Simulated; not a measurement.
Runs of the program on MnAu. Symmetry: P4/mmm, No. 123, tetragonal system. Conventional cell: a = 3.189 Å, b = 3.189 Å, c = 3.310 Å, α = 90.00°, β = 90.00°, γ = 90.00°. Au (site symmetry 4/mmm) has 8 Mn at 2.80 Å and 4 Au at 3.19 Å as nearest neighbours. Mn (site symmetry 4/mmm) has 8 Au at 2.80 Å and 4 Mn at 3.19 Å as nearest neighbours. The cell comes from a database or a generator and needn't be the stable form of this composition.

| task | level | spin | cell | points for each segment of the path | gap on the mesh (eV) | pressure (GPa) | moment (μB) | relaxed volume (Å³/atom) |
| --- | --- | --- | --- | --- | --- | --- | --- | --- |
| band structure | HSE06 | collinear, ferromagnetic start | as given | 4 | none | (a) | 4.53 | - |
| band structure | HSE03 | collinear, ferromagnetic start | as given | 4 | none | 1.6 | 4.53 | - |
| single point | HSE06 | non-collinear, ferromagnetic start, SOC | as given | - | none | 0.5 | - | - |
| relaxation of cell and atoms | B3LYP | collinear, ferromagnetic start | relaxed | - | none | 0.0 | 4.53 | (b) |
| relaxation of cell and atoms | HSE06 | collinear, ferromagnetic start | relaxed | - | none | 0.0 | 4.53 | 17.00 |

Alike in all rows: potentials or basis built-in PAW; k mesh 4 × 4 × 4; cutoff (eV) 420; smearing fermi-dirac 0.05 eV; the mesh is coarse, so values aren't converged.

Fill in the values left out.

(a) 1.3; (b) 17.79.

Caveats: all runs use coarse meshes; the magnetic or orbital state may not be the lowest; the PAW data sets come from PBE, with cores solved anew for the run's functional, which leaves a small shift of forces and pressure; the thresholds are loose for stress (some runs); spin-orbit coupling is left out, which moves the levels of the heavy elements (some runs); the plane-wave basis is chosen anew once the cell has moved, so the energies of steps on either side of that aren't comparable (some runs); moments are unreliable in this version under spin-orbit coupling with a hybrid or U, so they aren't listed (some runs).

A k mesh can miss the band edges, and rows without SOC leave out spin-orbit coupling on Au.

A gap of «none» marks a metal or a gap under the smearing width.

Wall time of the runs with 2 atoms in the input: HSE06 single point with spin-orbit coupling, 2 min; HSE03 band structure, 2.2 min; HSE06 band structure, 2.3 min; B3LYP cell relaxation, 3.8 min; HSE06 cell relaxation, 4.3 min. They ran on one NVIDIA H100 GPU, with 2 threads of AMD EPYC 7R13 (Zen 3). The times give a sense of scale, and aren't a controlled comparison. The hosts were shared, and the program was a development build.
